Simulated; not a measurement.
NbRu:

```xyz
2
Lattice="2.3289 -1.6371 0.0000 2.3289 1.6371 0.0000 -0.0145 0.0000 4.2371" Properties=species:S:1:pos:R:3 pbc="T T T"
Ru    2.3217    0.0000    2.1185
Nb    0.0000    0.0000    0.0000
```

The cell comes from a database or a generator and needn't be the stable form of this composition.

- Program: an electronic-structure code
- Task: relaxation of cell and atoms
- Functional: PBEsol
- Potentials or basis: built-in PAW
- Cutoff: 420 eV (not typed: the program's choice for these potentials)
- k mesh: 10 × 10 × 6
- Occupations: fermi-dirac, width 0.05 eV
- Spin: no spin polarisation

At the start: volume 16.15 Å³/atom.

Task: Where does the relaxation end?

Result: It ends after 6 steps and the volume is 15.42 Å³/atom (-4.5 %); space group Cmmm (No. 65, to 0.05 Å).

Step by step:
```tsv
step	energy change (eV)	largest force (eV/Å)	volume (Å³)
1	0.0000	0.0000	32.31
2	-0.0483	0.0000	31.01
3	-0.0489	0.0000	30.84
4	-0.0489	0.0000	30.85
5	-0.0489	0.0000	30.85
6	-0.0486	0.0000	30.85
```

Final structure:
```
CELL_PARAMETERS angstrom
2.27994 -1.61402 0.00388
2.27994 1.61402 0.00388
-0.00712 0.00000 4.19171
ATOMIC_POSITIONS crystal
Ru 0.50000 0.50000 0.50000
Nb 0.00000 0.00000 0.00000
```

Caveat: the plane-wave basis is chosen anew once the cell has moved, so the energies of steps on either side of that aren't comparable; the PAW data sets come from PBE, with cores solved anew for the run's functional, which leaves a small shift of forces and pressure.

Time and hardware: the PBEsol cell relaxation behind this (2 atoms in its input) took 49 s on 2 threads of Intel Xeon at 2.5 GHz (Skylake/Cascade Lake), with a peak memory of 0.44 GiB. Launch command: `dft run input.yaml --threads 2 --pin off --max-ram 5632MiB --backend cpu --events-out ev --progress --plain --runs-dir out`. The host was shared with other jobs. The program was a development build.
